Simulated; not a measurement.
SrC2 under changes of volume

One of the cells (19.089 Å³/atom); the others are scaled copies at fixed shape and fractional positions:

```xyz
3
Lattice="-2.0572 2.0572 3.3830 2.0572 -2.0572 3.3830 2.0572 2.0572 -3.3830" Properties=species:S:1:pos:R:3 pbc="T T T"
Sr    0.0000    0.0000    0.0000
C     0.0000    0.0000    3.9784
C     0.0000    0.0000    2.7876
```

* Program: an electronic-structure code
* Functional: PBEsol
* Potentials or basis: built-in PAW
* Cutoff: 420 eV (not typed: the program's choice for these potentials)
* k mesh: 9 × 9 × 9
* Occupations: fermi-dirac, width 0.05 eV
* Spin: no spin polarisation

| volume (Å³/atom) | energy over the lowest point (meV/atom) | pressure (GPa) | gap on the mesh (eV) | largest force (eV/Å) |
| --- | --- | --- | --- | --- |
| 17.943 | 75.37 | 11.4 | 1.75 | 9.320 |
| 18.325 | 51.00 | 9.1 | 1.79 | 8.368 |
| 18.707 | ? | ? | ? | ? |
| 19.089 | 17.73 | 5.0 | 1.85 | 6.619 |
| 19.470 | 7.92 | 3.2 | 1.88 | 5.816 |
| 19.852 | 2.13 | 1.6 | 1.91 | 5.056 |
| 20.234 | 0.00 | 0.2 | 1.93 | 4.338 |

Problem. What does the run at 18.707 Å³/atom give?

Solution. Energy over the lowest point 31.94 meV/atom; pressure 7.0 GPa; gap on the mesh 1.82 eV; largest force 7.469 eV/Å.

Worked out: A Birch-Murnaghan fit of order 3 (a polynomial in V^(-2/3)) to the other rows has its minimum at 20.28 Å³/atom, just outside them, with B0 = V·E''(V) = 74 GPa and B' = 3.8 at fixed shape and positions, which overstates the stiffness. It gives 31.95 meV/atom at 18.707 Å³/atom, against the run's 31.94, and -dE/dV = 6.9 GPa, against 7.0. A straight line through the other rows of the gap, of slope 1.5 eV per unit of ln V, gives 1.82 eV, against the run's 1.82.

Energies are extrapolated to zero smearing.

Caveats: odd divisions of the mesh miss points on the zone boundary, where band edges often lie, so the gap on the mesh can be too wide; the PAW data sets come from PBE, with cores solved anew for the run's functional, which leaves a small shift of forces and pressure; forces of over 1 eV/Å show positions far from the minimum, so gaps and moduli don't describe the material at rest.

A mesh can miss the band edges. Spin-orbit coupling on Sr is left out.

Time and hardware: 7 timed runs behind this (PBEsol single point; inputs of 3 atoms) took 1.7 to 2.4 s of wall time each (median 1.8 s), on 2 threads of Arm Neoverse V1. Launch command: `dft run input.yaml --threads 2 --pin off --max-ram 5632MiB --backend cpu --events-out ev --progress --plain --runs-dir out`. The hosts were shared with other jobs. The program was a development build.
